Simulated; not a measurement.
CaClF: from a migration barrier to a jump rate

These are results of an electronic-structure code, DFT PBEsol, scalar-relativistic, plane waves, PAW, not measurements. The runs took a 420 eV cutoff, a Γ-centred 4×4×4 mesh and Gaussian smearing (0.05 eV). No spin polarisation.

In a supercell of 24 sites an atom of Ca jumps into a neighbouring Ca vacancy, a = 3.79 Å from site to site in the perfect crystal, with a cell charge of -2 (uniform background, no finite-size correction). The half-way point, relaxed in its symmetry, lies 2.040 eV above the relaxed vacancy. Take it as the barrier; the order of the saddle wasn't checked, and the cell is small.

With an assumed attempt frequency of 10¹³ s⁻¹, how often does the jump happen, and how fast does the vacancy diffuse?

Transition-state theory gives Γ = ν exp(−E/k_BT), and one such jump direction contributes Γa²/6 to the vacancy's diffusion coefficient averaged over directions:

| T (K) | E/k_BT | Γ (1/s) | Γa²/6 (cm²/s) |
| --- | --- | --- | --- |
| 300 | 78.9 | 5.3 × 10^-22 | 1.3 × 10^-37 |
| 600 | 39.5 | 7.3 × 10^-5 | 1.7 × 10^-20 |
| 1000 | 23.7 | 5.2 × 10^2 | 1.2 × 10^-13 |
| 1500 | 15.8 | 1.4 × 10^6 | 3.3 × 10^-10 |

The rate reaches one jump a second at T = E/(k_B ln 10¹³) = 791 K. The number of equivalent jumps multiplies D if they link up through the crystal; a hop between two sites alone gives no long-range diffusion, which then waits on a higher barrier. In either case the atoms' own diffusion carries the vacancy concentration and a correlation factor besides. Rows above the melting point are formal, and so are rows where E/k_BT falls under about 3, since the theory needs rare jumps.

How much does an error of 0.1 eV in the barrier matter?

It multiplies the rate by exp(0.1 eV/k_BT): 48 at 300 K and 3.2 at 1000 K, more than the usual doubt about ν at low temperature.

Cost: 2 runs of about 35 core-minutes in all, on Arm Neoverse N1 (shared hosts).